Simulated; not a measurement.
**A vibration from a frozen displacement in MgO$_{2}$**

Level of theory: DFT r2SCAN, scalar-relativistic, plane waves, PAW. Cutoff 500 eV, Γ-centred 6×6×6 k-points, Gaussian smearing of 0.05 eV. No spin polarisation. Energies are free energies at this smearing, counted from the undisturbed cell; pressure is positive in compression.

Zero of the scan (relaxed at this level; it needn't be the usual structure):

```yaml
crystal:
  lattice:
    - [-3.15696, -1.82267, 3.46195]
    - [3.15696, -1.82267, 3.46195]
    - [0.00000, 3.64534, 3.46195]
  atoms:
    - { symbol: Mg, position: [0.00000, 0.00000, 0.00000] }
    - { symbol: Mg, position: [0.50000, 0.50000, 0.00000] }
    - { symbol: Mg, position: [0.50000, 0.00000, 0.50000] }
    - { symbol: Mg, position: [0.00000, 0.50000, 0.50000] }
    - { symbol: O, position: [0.42912, 0.42912, 0.42912] }
    - { symbol: O, position: [0.92912, 0.92912, 0.42912] }
    - { symbol: O, position: [0.92912, 0.42912, 0.92912] }
    - { symbol: O, position: [0.42912, 0.92912, 0.92912] }
    - { symbol: O, position: [0.57088, 0.57088, 0.57088] }
    - { symbol: O, position: [0.07088, 0.07088, 0.57088] }
    - { symbol: O, position: [0.07088, 0.57088, 0.07088] }
    - { symbol: O, position: [0.57088, 0.07088, 0.07088] }
```

Atom 1 (Mg) is moved by x along the Cartesian unit vector (1.000, 0.000, 0.000); the cell and all other atoms stay fixed. The cell's volume is 119.52 Å³; the moved atoms weigh 24.305 u together and the others 200.907 u. Some rows repeat others by symmetry and weren't run.

```
  x (Å)  ΔE (meV/cell) total force on the moved atoms along the move (eV/Å) pressure (GPa)
-0.6000        2615.89                                               10.0698          8.3273
-0.5000        1726.46                                                7.7625          5.6811
-0.4000        1053.91                                                5.7377          3.5708
-0.3000         569.25                                                4.0017          1.9757
-0.2000         245.24                                                2.5152          0.8668
-0.1000          60.12                                                1.2106          0.2142
 0.0000           0.00                                                0.0000         -0.0011
 0.1000          60.12                                               -1.2106          0.2142
 0.2000         245.24                                               -2.5152          0.8668
 0.3000         569.25                                               -4.0017          1.9757
 0.4000        1053.91                                               -5.7377          3.5708
 0.5000        1726.46                                               -7.7625          5.6811
 0.6000        2615.89                                              -10.0698          8.3273
```

Problem. What frequency belongs to this motion?

Solution. The force constant is k = −dF/dx = 12.106 eV/Å², from the parabola through x = -0.1000, 0 and 0.1000. In every cell the moved atoms swing against the rest, so the mass is μ = m₁m₂/(m₁ + m₂) = 21.682 u, and ν̃ = 521.5 cm⁻¹ × √(|k|/μ) = 390 cm⁻¹. The pattern needn't be a normal mode: ν̃² is then a weighted mean of the squared nonzero frequencies at the zone centre of this cell, taken without macroscopic field, so it lies between the lowest and the highest of them.

Problem. How far does the harmonic law reach?

Solution. At x = -0.600 Å, kx²/2 = 2179.08 meV against the computed 2615.89 meV (+20.0 %): the well stiffens in this direction at large amplitude.

Problem. The pressure changes with x². What does that say about the frequency under compression?

Solution. With E = k(V)x²/2, k ∝ V^(−2γ) and x scaling with the cell as V^(1/3), P − P0 = −∂E/∂V = (2γ − 2/3) ΔE/V. At x = 0.2000 Å, V(P − P0) = 119.52 × 0.86788 / 160.2 eV = 647.44 meV and ΔE = 245.24 meV, so γ = 1/3 + V(P − P0)/(2ΔE) = 1.65. This is the Grüneisen parameter of the motion under uniform scaling of the cell: shrinking the cell evenly by 1 % in volume raises the frequency by about 1.65 %.

Cost: 7 runs of about 2.8 core-minutes in all, on AMD EPYC 9R45 (Zen 5) (shared hosts).

Mg sits in a single well along this path, with no sign of off-centring. That fits a small closed-shell Mg²⁺ ion, which has neither a lone pair nor low-lying empty d states to favour a polar distortion. The restoring force comes mainly from short-range repulsion against the surrounding peroxide oxygens. Because this repulsion rises steeply as a contact shortens, it probably accounts for both the stiffening at large amplitude and the positive Grüneisen parameter.

The O–O units stay rigid and all lie parallel, with Mg moving at right angles to them, so the scan probes the ionic Mg–peroxide contacts rather than the covalent O–O bond. Moving one Mg of four also mixes zone-centre modes of the smaller primitive cell with folded zone-boundary ones. The value of 390 cm⁻¹ is therefore a measure of local stiffness, not the position of an infrared or Raman line. Motion along the O–O axis may have a different stiffness, which this scan doesn't test.
